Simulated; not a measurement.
## ThTe: relaxation of cell and atoms

All numbers below come from DFT, PBE, PAW with the program's default frozen-core files, scalar-relativistic.

Command: `dft run input.yaml --threads 1 --pin off --max-ram 2048MiB --backend cpu --events-out ev --progress --plain --runs-dir out` The run took 12 s on 1 thread of Intel(R) Xeon(R) Platinum 8488C (Sapphire Rapids), with other jobs on the host, peak memory 0.45 GiB.

```yaml
crystal:
  lattice:
    - [3.9178165339, 0.0, 0.0]
    - [0.0, 3.9178165339, 0.0]
    - [0.0, 0.0, 3.9178165339]
  atoms:
    - { symbol: Th, position: [0.5, 0.5, 0.5] }
    - { symbol: Te, position: [0.0, 0.0, 0.0] }
kpoints:
  mp_grid: { grid: [10, 10, 10] }
scf:
  occupations: { method: fermi_dirac, width: 0.05 }
hamiltonian:
  xc: pbe
  pseudopotentials: { kind: paw }
output:
  forces: true
  stress: true
relax:
  f_tol: 0.005
  max_steps: 80
  cell: {}
```

Spin–orbit coupling is left out, though it moves levels of the heavy atoms by tenths of an eV or more.

The cell is the one relaxed in the Materials Project (mp-1921); entries there can be hypothetical. The listed cell was then made from it by scaling, straining or moving an atom.

The cutoff is 420 eV; energies and pressures of the walk include the program's estimate of the Pulay term.

Each frame lists the cell vectors (Å), then Cartesian positions (Å); symmetry keeps all forces zero. Free energies count from the first step, -20215.7799 eV.

The walk took 5 evaluations in all; steps that aren't listed are left out.

Step 1: E = 0.0 meV, P = -3.89 GPa

```
cell 3.9178 0.0000 0.0000 0.0000 3.9178 0.0000 0.0000 0.0000 3.9178
Th    1.9589    1.9589    1.9589
Te    0.0000    0.0000    0.0000
```

Step 2:

```
cell 3.7948 0.0000 0.0000 0.0000 3.7948 0.0000 0.0000 0.0000 3.7948
Th    1.8974    1.8974    1.8974
Te    0.0000    0.0000    0.0000
```

Step 3: E = -38.5 meV, P = -0.33 GPa

```
cell 3.8560 0.0000 0.0000 0.0000 3.8560 0.0000 0.0000 0.0000 3.8560
Th    1.9280    1.9280    1.9280
Te    0.0000    0.0000    0.0000
```

Problem. Give the energy, pressure of step 2.

Solution. E = -8.7 meV, P = 4.11 GPa
```
Th    1.8974    1.8974    1.8974
Te    0.0000    0.0000    0.0000
```

Problem. How does the relaxation end?

Solution. It converges, with a = 3.851 Å, b = 3.851 Å, c = 3.851 Å, α = 90.00°, β = 90.00°, γ = 90.00° (conventional cell, space group Pm-3m). The last solve (on a basis chosen afresh for the final cell, so its energy is not quite comparable) gives E = -38.4 meV, P = -0.02 GPa:
```
cell 3.8514 0.0000 0.0000 0.0000 3.8514 0.0000 0.0000 0.0000 3.8514
Th    1.9257    1.9257    1.9257
Te    0.0000    0.0000    0.0000
```
